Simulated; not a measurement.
The system is Bi2Te2Se.

```
Bi Te Se
1.0
     2.16097    1.24764   10.58557
    -2.16097    1.24764   10.58557
     0.00000   -2.49527   10.58557
Bi Te Se
2 2 1
Cartesian
  0.0000 0.0000 12.4398
  0.0000 0.0000 19.3169
  0.0000 0.0000 24.7831
  0.0000 0.0000 6.9736
  0.0000 0.0000 0.0000
```

The cell is a database's computed one.

Base run:

- Program: an electronic-structure code
- Functional: PBEsol
- Potentials or basis: built-in PAW
- Cutoff: 420 eV (not typed: the program's choice for these potentials)
- k mesh: 7 × 7 × 7
- Occupations: fermi-dirac, width 0.05 eV
- Spin: no spin polarisation

Its results: band gap on the k mesh 0.41 eV, direct; pressure -1.5 GPa; largest force 0.050 eV/Å.

After a change of settings the same cell gave: band gap on the k mesh 0.47 eV, direct; pressure 0.9 GPa; largest force 0.139 eV/Å. Which change was it?
A. functional from PBEsol to r2SCAN; cutoff from 420 eV (not typed: the program's choice for these potentials) to 500 eV (not typed: the program's choice for these potentials)
B. functional from PBEsol to PBE; occupations from fermi-dirac, width 0.05 eV to gaussian, width 0.012 eV
C. functional from PBEsol to LDA

B.

Caveats: spin-orbit coupling is left out, which as a rule narrows the gap of such compounds by several tenths of an eV; the PAW data sets come from PBE, with cores solved anew for the run's functional, which leaves a small shift of forces and pressure (some runs); odd divisions of the mesh miss points on the zone boundary, where band edges often lie, so the gap on the mesh can be too wide (some runs).

Wall-clock times with 5 atoms in the input: PBE single point, 19 s; LDA band structure, 39 s; PBEsol band structure, 40 s; r2SCAN band structure, 94 s. They ran on 2 threads of Intel Xeon at 2.5 GHz (Skylake/Cascade Lake). Launch command: `dft run input.yaml --threads 2 --pin off --max-ram 5632MiB --backend cpu --events-out ev --progress --plain --runs-dir out`. This isn't a like-for-like benchmark. The hosts were shared, so the times are rough. The program was a development build.
